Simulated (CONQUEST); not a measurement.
**Cu2O (Cuprite) in CONQUEST: convergence with k mesh**

Input of the first run (k mesh 1 × 1 × 1); the others differ in this setting and in those tied to it:

Contents of Conquest_input:

```
IO.Title Cu2O
IO.Coordinates coords.dat
IO.FractionalAtomicCoords T
IO.Iprint 2
IO.Iprint_init 1
General.NumberOfSpecies 2
General.PseudopotentialType hamann
AtomMove.TypeOfRun static
AtomMove.FullStress T
Grid.GridCutoff 150
DM.SolutionMethod diagon
Diag.MPMesh T
Diag.GammaCentred T
Diag.MPMeshX 1
Diag.MPMeshY 1
Diag.MPMeshZ 1
Diag.kT 0.00183747
minE.SCTolerance 1e-6
SC.MaxIters 100
IO.AtomChargeOutput T
%block ChemicalSpeciesLabel
1 63.550 Cu
2 16.000 O
%endblock
```

Contents of coords.dat:

```
    8.0502332909     0.0000000000     0.0000000000
    0.0000000000     8.0502332909     0.0000000000
    0.0000000000     0.0000000000     8.0502332909
6
  0.7520690000   0.2483060000   0.2516900000 1 T T T
  0.2542490000   0.7538320000   0.2560570000 1 T T T
  0.7493260000   0.7524670000   0.7473940000 1 T T T
  0.2519040000   0.2522420000   0.7430480000 1 T T T
  0.5004350000   0.5007040000   0.4992960000 2 T T T
  0.9978300000   0.9983620000   0.0022800000 2 T T T
```

Potentials or basis: PseudoDojo NC PBE, DZP, grid cutoff 150 Ha.

Command:

```sh
$ OMP_NUM_THREADS=1 Conquest
```

The cell isn't the ideal one: atoms moved at random.

Hardware: 1 thread of AMD EPYC 7B13 (Zen 3), with other jobs on the host.

```
   k mesh  energy less the tightest run, at zero smearing (meV/atom)  pressure (GPa)  largest force (eV/Å)  gap on the mesh (eV)  SCF cycles  CPU time (s)  peak memory (GiB)
1 × 1 × 1                                                     753.78           22.49                 0.832                 0.525          18            77                1.2
2 × 2 × 2                                                      62.97            7.42                 0.838                 0.517          10            64                1.2
3 × 3 × 3                                                       5.41            5.71                 0.851                 0.513          11            72                1.2
4 × 4 × 4                                                       1.82            5.54                 0.849                 0.513          11           100                1.2
5 × 5 × 5                                                       0.46            5.46                 0.850                 0.513          11           110                1.2
6 × 6 × 6                                                       0.17            5.43                 0.850                 0.513          11           190                1.2
8 × 8 × 8                                                       0.02            5.42                 0.850                 0.513          11           350                1.2
9 × 9 × 9                                                       0.00            5.41                 0.850                 0.513          11           380                1.2
```

Against the tightest run, the energy stays within 1 meV/atom from 5 × 5 × 5 on; the pressure stays within 0.1 GPa from 5 × 5 × 5 on; the largest force stays within 0.005 eV/Å from 3 × 3 × 3 on; the gap on the mesh stays within 0.01 eV from 2 × 2 × 2 on. Meshes of other sizes hit other points, so gaps and Fermi surfaces needn't settle smoothly. The tightest run that finished is the yardstick and may itself not be fully converged.

Caveat, for the tightest run too: an odd mesh through Γ misses points on the zone boundary, where band edges often lie; the basis of atomic orbitals isn't converged, which shifts pressures, moduli and gaps.
